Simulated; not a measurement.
All numbers below come from DFT PBE, scalar-relativistic, plane waves, PAW. All cells share a 420 eV cutoff and Γ-centred k meshes spaced at most about 0.3 Å⁻¹ (about 0.25 or finer for metals, 2π included). No spin polarisation.

All energies are static (0 K, no zero-point motion).

Compare these two cells of SiTe₂, each relaxed at this level.

A.

```
CELL_PARAMETERS angstrom
1.95284 1.12747 6.03852
-1.95284 1.12747 6.03852
0.00000 -2.25494 6.03852
ATOMIC_POSITIONS crystal
Si 0.00137 0.00137 0.00137
Te 0.76309 0.76309 0.76309
Te 0.56883 0.56883 0.56883
```

B.

```
CELL_PARAMETERS angstrom
5.19323 0.00000 0.00000
0.00000 5.19323 0.00000
0.00000 0.00000 6.64506
ATOMIC_POSITIONS crystal
Si 0.00000 0.50000 0.87476
Si 0.50000 0.00000 0.12524
Te 0.00000 0.00000 0.00000
Te 0.50000 0.50000 0.00000
Te 0.00000 0.50000 0.49578
Te 0.50000 0.00000 0.50422
```

Problem. Which form is favoured at zero pressure, and by what margin per atom?

Solution. B is lower, by 75 meV/atom. A has the 3R molybdenite type, space group R3m (No. 160), 26.6 Å³/atom and no gap on its mesh; B has space group P4/nmm (No. 129), 29.9 Å³/atom and no gap. Counting Te atoms around Si (those within 1.25 times the shortest such distance or 1.15 times the sum of covalent radii), A has Si 6 and B has Si 5. Even the lower one lies +0.19 eV/atom against the reference forms of the elements (uncorrected), so neither is stable at this level. In A, Si has 6 Te at 2.84–2.88 Å; around Te on its first site lie 3 Si at 2.84 Å; around Te on its second site lie 3 Si at 2.88 Å. In B, around Si lie 1 Te at 2.52 Å and 4 Te at 2.73 Å; Te on a site of symmetry -4m2 has 4 Si at 2.73 Å; Te on a site of symmetry 4mm has 1 Si at 2.52 Å. Both come from invented guesses. The lowest form computed isn't among them: it has the cadmium iodide type, space group P-3m1 (No. 164), 30.4 Å³/atom, is reached from a Materials Project cell and lies 141 meV/atom below the best shown.

No dispersion correction is applied, so the spacing and binding between layers, chains or molecules are poorly described (P4/nmm), and this can change margins and order among such cells. These runs have no spin–orbit coupling, which can matter for Te. The zero gap of R3m, P4/nmm may come from the functional, which often closes small gaps. Cells relaxed within their symmetry can be saddle points. Some structure types and database cells were kept out of the candidates from the start, so a known form may be missing.
